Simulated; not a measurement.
# Choice of functional: GaP

```
CELL_PARAMETERS angstrom
0.00000 2.72525 2.72525
2.72525 0.00000 2.72525
2.72525 2.72525 0.00000
ATOMIC_POSITIONS crystal
Ga 0.00000 0.00000 0.00000
P 0.75000 0.75000 0.75000
```

Atoms are numbered in the order listed.

The cell is COD entry 9008846, as deposited and not checked against the literature; nothing was relaxed.

One fixed cell is solved with several functionals by full-potential LAPW, scalar-relativistically. A positive pressure means that the functional wants a larger cell.

The runs use a Γ-centred 10×10×10 k mesh, Fermi–Dirac smearing of 0.05 eV, basis error target 0.5 meV/atom, no spin polarisation.

Q: Order the settings by the pressure that they give at this fixed cell, lowest first.
A. PBEsol
B. PBE
C. r²SCAN
D. LDA

A: D (-2.73 GPa), A (-0.57 GPa), C (0.07 GPa), B (2.48 GPa).

```csv
setting,P (GPa),gap over the k mesh and a high-symmetry path (eV),"lowest level at Γ above −25 eV, from the valence-band top or, without a gap, the Fermi level (eV)"
PBE,2.48,1.60,-14.52
LDA,-2.73,1.45,-14.66
PBEsol,-0.57,1.48,-14.54
r²SCAN,0.07,1.86,-14.97
```

Time and hardware: 4 timed runs behind this (inputs of 2 atoms) took 20 to 25 s of wall time each, on one thread of Arm Neoverse V2 (where recorded). Some hosts were shared with other jobs. The program was a development build.
